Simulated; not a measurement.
# BeNi (Pm-3m): single point with PBE

Aim: the single point of BeNi with PBE.

Everything below comes from runs of the program. Logs are shortened: lines on timing, memory, paths and dates and some standing lists are left out, and cuts for length are marked.

## Step 1: The crystal as given

Symmetry: Pm-3m, No. 221, cubic system. The conventional cell has a = 2.587 Å, b = 2.587 Å, c = 2.587 Å, α = 90.00°, β = 90.00°, γ = 90.00°. Ni (site symmetry m-3m) has 8 Be at 2.24 Å as nearest neighbours. Be (site symmetry m-3m) has 8 Ni at 2.24 Å as nearest neighbours.

The cell comes from a database or a generator and needn't be the stable form of this composition.

## Step 2: Single point, PBE, collinear spin, ferromagnetic start

input.yaml

```yaml
crystal:
  lattice:
    - [2.58699959, 0.0, 0.0]
    - [0.0, 2.58699959, 0.0]
    - [0.0, 0.0, 2.58699959]
  atoms:
    - { symbol: Ni, position: [0.5, 0.5, 0.5], spin: 2.5 }
    - { symbol: Be, position: [0.0, 0.0, 0.0] }
hamiltonian:
  xc: pbe
  pseudopotentials: { kind: paw }
magnetization:
  spin_polarized: true
kpoints:
  mp_grid: { grid: [10, 10, 10] }
scf:
  occupations: { method: fermi_dirac, width: 0.05 }
output:
  forces: true
  stress: true
  eigenvalues: true
```

Potentials or basis: built-in PAW.

The run is started by

```bash
dft run input.yaml --threads 2 --pin off --max-ram 5120MiB --backend cpu --events-out ev --progress --plain --runs-dir out
```

What it wrote:

```text
Warning: where an SCF of this run starts from atoms to list the orders of its open shells, Ni (site 0, from 0) starts with 2.00 μB on its 3d shell, in the place of the 2.50 μB that the deck gives it: its open shells can hold no more by Hund's first rule. To start from spheres of the given moment, type scf.initial_density.shell_occupations: []
Warning: RAYON_NUM_THREADS=2 ignored (pool sized by the plan → 2); use --threads N
Engine: dft, aarch64-unknown-linux-gnu
Pseudopotentials: kind: paw
Pseudopotential: Ni, paw, valence charge 18, recommended cutoff 420 eV (normal), Ni.paw
Pseudopotential: Be, paw, valence charge 2, recommended cutoff 420 eV (normal), Be.paw
Functional definition: PBE
  parameter kappa = 0.804
  parameter beta = 0.06672455060314922
  exchange = pbe_x(kappa = kappa, mu = beta*pi^2/3)
  correlation = pbe_c(beta = beta)
Crystal: 2 atoms, lattice volume = 17.314 Å³
Basis set: ecut = 420 eV, 341 PW (Γ), exchange–correlation on 36×36×36 points (8 copies of the dense FFT grid, shifted against one another)
Bands: 16, of which v1, the nominal top of the filled ones, is band 10 counted from 1 (9 counted from 0)
Symmetry: 48 space group operations
Space group: Pm-3m (ITA 221), of the structure as read, at distance tolerance 2.6e-5 Å
Magnetic group: BNS 221.92 (UNI 1594), of the structure as read, at distance tolerance 2.6e-5 Å
k-points: 56 of 1000
Non-local potential: Ni, projectors of the file, l = 0: 3, l = 1: 2, l = 2: 3, l = 3: 1
Non-local potential: Be, projectors of the file, l = 0: 2, l = 1: 2, l = 2: 1
PAW form: soft (Blöchl's): semilocal exchange-correlation on the pseudo side does not see the compensation charge
PAW one-centre angular grid: Ni, 590 points (default); XC on 64 Gauss nodes
PAW one-centre angular grid: Be, 110 points (default); XC on 64 Gauss nodes
Initial density: superposition of atomic densities (chi_scale 0.1, normalization cell)
Starting moments: Σ|m| = 2.5 μB on 1 of 2 sites
Initial wavefunctions: pseudopotential atomic-orbital guess
Functional: x = pbe(κ = 0.804, μ = 0.2195149727645171), c = pbe(β = 0.06672455060314922)
SCF iter   1: F=—  HF=-5933.666133 eV  |F-HF|=—  |Δ(HF+E_count)|=         —  Δρ=2.71e-1 (↑2.71e-1 ↓1.24e-1)  dr2=3.05e0  dr2_m=6.02e0  M=0.194 μB ∫|m|=0.302 μB  β_m=0.30  ethr=3.10e-3  ⟨swp⟩=5.3  Hψ=8705  notcnv=0
Mixer restart at iter 1: flushing history
preconditioner: auto → none  [metal: Δε(μ)=0.015 eV  Ē_g=12.859 eV  σ=0.050 eV  W_gap=0.08  n_scr=6 (ndim 8)  ℏωp=30.9 eV  f_vac=0.000  D(μ)=1.05/eV (n_scr^D=6)  sad-step TF]
SCF iter   2: F=—  HF=-5932.308864 eV  |F-HF|=—  |Δ(HF+E_count)|=    1.36e0  Δρ=1.59e-1 (↑1.22e-1 ↓1.59e-1)  dr2=1.11e-1  dr2_m=3.09e0  M=0.200 μB ∫|m|=0.256 μB  β_m=0.48  ethr=3.10e-3  ⟨swp⟩=2.3  Hψ=3928  notcnv=0  defer=136
SCF iter   3: F=—  HF=-5933.503034 eV  |F-HF|=—  |Δ(HF+E_count)|=    1.19e0  Δρ=1.30e-1 (↑1.30e-1 ↓3.00e-2)  dr2=1.30e0  dr2_m=9.56e-1  M=0.104 μB ∫|m|=0.154 μB  β_m=0.54  ethr=5.57e-4  ⟨swp⟩=3.3  Hψ=4514  notcnv=0  defer=140
SCF iter   4: F=—  HF=-5933.374230 eV  |F-HF|=—  |Δ(HF+E_count)|=   1.29e-1  Δρ=1.93e-2 (↑1.32e-2 ↓1.93e-2)  dr2=1.08e-1  dr2_m=1.62e-3  M=0.046 μB ∫|m|=0.061 μB  β_m=0.77  ethr=5.57e-4  ⟨swp⟩=2.7  Hψ=4203  notcnv=0  defer=139
SCF iter   5: F=—  HF=-5933.416116 eV  |F-HF|=—  |Δ(HF+E_count)|=   4.19e-2  Δρ=8.22e-3 (↑6.02e-3 ↓8.22e-3)  dr2=2.21e-2  dr2_m=2.75e-4  M=0.021 μB ∫|m|=0.029 μB  β_m=0.85  ethr=5.40e-4  ⟨swp⟩=2.4  Hψ=2795  notcnv=0  defer=139
SCF iter   6: F=—  HF=-5933.412548 eV  |F-HF|=—  |Δ(HF+E_count)|=   3.57e-3  Δρ=1.84e-3 (↑1.84e-3 ↓3.49e-4)  dr2=4.89e-4  dr2_m=1.17e-4  M=0.011 μB ∫|m|=0.015 μB  β_m=0.92  ethr=1.10e-4  ⟨swp⟩=2.2  Hψ=2859  notcnv=0  defer=143
SCF iter   7: F=—  HF=-5933.412591 eV  |F-HF|=—  |Δ(HF+E_count)|=   4.32e-5  Δρ=1.14e-3 (↑1.14e-3 ↓4.41e-4)  dr2=5.22e-5  dr2_m=9.83e-5  M=0.007 μB ∫|m|=0.008 μB  β_m=0.96  ethr=2.44e-6  ⟨swp⟩=1.2  Hψ=2079  notcnv=0  defer=143
SCF iter   8: F=—  HF=-5933.412582 eV  |F-HF|=—  |Δ(HF+E_count)|=   9.41e-6  Δρ=3.77e-4 (↑3.77e-4 ↓1.56e-4)  dr2=3.42e-5  dr2_m=2.27e-6  M=0.001 μB ∫|m|=0.001 μB  β_m=0.98  ethr=2.61e-7  ⟨swp⟩=2.1  Hψ=2252  notcnv=0  defer=143
SCF iter   9: F=—  HF=-5933.412583 eV  |F-HF|=—  |Δ(HF+E_count)|=   1.36e-6  Δρ=1.05e-4 (↑1.05e-4 ↓5.77e-5)  dr2=3.04e-6  dr2_m=1.13e-7  M=0.000 μB ∫|m|=0.000 μB  β_m=0.99  ethr=1.71e-7  ⟨swp⟩=1.3  Hψ=1921  notcnv=0  defer=143
SCF iter  10: F=—  HF=-5933.412583 eV  |F-HF|=—  |Δ(HF+E_count)|=   5.01e-8  Δρ=6.50e-6 (↑6.50e-6 ↓5.20e-6)  dr2=1.49e-8  dr2_m=1.61e-10  M=0.000 μB ∫|m|=0.000 μB  β_m=0.99  ethr=1.52e-8  ⟨swp⟩=2.0  Hψ=2165  notcnv=0  defer=143
SCF iter  11: F=-5933.412583 eV  HF=-5933.412583 eV  |F-HF|=1.55e-11  |Δ(HF+E_count)|=  7.95e-10  Δρ=5.15e-7 (↑2.61e-7 ↓5.15e-7)  dr2=4.93e-11  dr2_m=1.04e-11  M=0.000 μB ∫|m|=0.000 μB  ethr=7.46e-11  ⟨swp⟩=6.3  Hψ=6992  notcnv=0
SCF 1 converged in 11 iterations: F = -5933.412583 eV  dr2 = 4.93e-11
WARN: the starting moments were not kept: the SCF closed with an absolute magnetisation of 2.2e-6 μB, where they sum to 2.5 μB in size (1 site). That is at most 0.1 of that sum. Measured as dr2_m measures the in/out step, that magnetisation stands 1.1e-12 eV from none, at or under the dr2_threshold of 1.0e-7 eV: it is no larger than a step whose dr2_m would equal this threshold. The system may hold no moment; this SCF shows only that its start led to no more than that. To try another start: raise the starting moments (crystal.atoms[].spin, magnetization.per_species, magnetization.initial_magnetization, or on a non-collinear deck that types none of these the spinor_matrix: blocks that start its atoms; where the total moment is fixed, keep their sum and leave initial_magnetization as it is; typed ones take the place of any that the run laid by itself, positive ones on a crystal's lanthanoids without a Hubbard term where scf.initial_density.shell_occupations: [] is typed) or, if the notice of its spin-set hold's release reads "site moments contracting" or "site moments show no strong build", lengthen the hold (scf.mixing.spin_hold: { on: { confirm: 4 } }). Each may lead to a state that holds a moment. A second SCF, from the converged charge density, with the starting moments and any scf.initial_density.shell_occupations laid on it anew, would have followed, and was not run: the deck does not ask for one (magnetization.retry_lost_moments is false, the default). To let it run, set magnetization.retry_lost_moments: true and run the deck again, where that key's refused combinations let it; where memory then withholds it, that run's warning says so.
SCF converged after 11 iterations
Magnetization: 0.0000 μB (10.0000 up, 10.0000 down)
Absolute magnetization: 0.0000 μB (∫|ρ↑−ρ↓|, with the PAW one-centre terms)
Spin contamination: 0.0000 ħ² per cell (⟨S²⟩ above its minimum at these occupations)
Per-site moments (μB) at R_I (Å): [(-1.6302172494301853e-7, 0.9241680378644701), (7.984198115606952e-7, 0.9241680378644701)]
Free energy (F): -5933.412583 eV
Harris-Foulkes:  -5933.412583 eV  (|F-HF|=1.55e-11)
Internal energy: -5933.403852 eV  (E = F + TS)
E sigma→0 (E₀):  -5933.408218 eV
Entropy (-TS):   -0.008731 eV (-4.366 meV/atom)
Fermi energy:    15.348283 eV
--- Per-component energies (eV) ---
  E_band       = -323.155392
  E_kinetic    = 306.350807
  E_local      = -4055.681711  (includes V_loc(G=0)·N_el)
  E_nonlocal   = 638.823289
  E_hartree    = 1723.014534
  E_xc         = -106.054201
  E_vxc        = -132.145240  (∫ρ·V_xc dr)
  E_paw        = -1689.137681  (= ΣΔE_a)
  E_vpaw       = -526.532757  (= ΣTr[D̂ρ^β])
  E_aug_tail   = 0.000579  (compensation charges beyond the density's cutoff)
  E_ewald      = -2750.719468
  E_smearing   = -0.008731  (= −TS)
  E_closure    = 0.000000  (closes the sum)
  Σ components = -5933.412583   (vs F -5933.412583, Δ=0.00e0)
--- Forces (eV/Å), atoms counted from 1 ---
  atom   1  Ni     0.00000000    -0.00000000    -0.00000000
  atom   2  Be     0.00000000    -0.00000000    -0.00000000
  max |Σ_I F_I| component: 1.06e-29 eV/Å
--- Stress (GPa, compression-positive) ---
        5.630304      -0.000000       0.000000
       -0.000000       5.630304       0.000000
        0.000000       0.000000       5.630304
  P = ⅓ Tr σ = 5.6303 GPa (56.303 kbar)
--- Band table (eV; the first three rows and the last of 112) ---
  k-point 0 ↑: bands = ["-88.2705", "-48.6300", "-48.6300", "-48.6300", "4.7866", "11.6802", "11.6802", "14.0053", "14.0053", "14.0053", "22.2585", "22.2585", "22.2585", "29.5861", "29.5861", "36.1118"]
  k-point 1 ↑: bands = ["-88.2698", "-48.6376", "-48.6294", "-48.6294", "4.9902", "11.6990", "11.7204", "13.8852", "13.8852", "14.0135", "21.1008", "22.5798", "22.5798", "29.6309", "30.8477", "36.1461"]
  k-point 2 ↑: bands = ["-88.2681", "-48.6575", "-48.6277", "-48.6277", "5.5853", "11.7022", "11.8270", "13.5946", "13.5946", "14.0351", "18.9432", "23.4704", "23.4704", "29.7634", "32.9516", "36.3778"]
  k-point 55 ↓: bands = ["-88.2503", "-48.6930", "-48.6930", "-48.6930", "10.6032", "10.6032", "10.6032", "14.6549", "14.6549", "21.0232", "21.0232", "21.0232", "21.4344", "21.4344", "21.4344", "23.7414"]
```

Run time: 2.1 s. Hardware: 2 threads of Arm Neoverse V1, shared host; peak memory 0.29 GiB.

Results:

| Quantity | Value |
| --- | --- |
| Free energy | -5933.4126 eV |
| Pressure | 5.6 GPa |
| Band gap on the k mesh | none (metal or under the smearing width) |
| Net moment | 0.00 μB per cell |
| Absolute moment | 0.00 μB per cell |

Caveat: the starting moments collapsed, and a magnetic state may lie lower; the starting moments weren't kept.
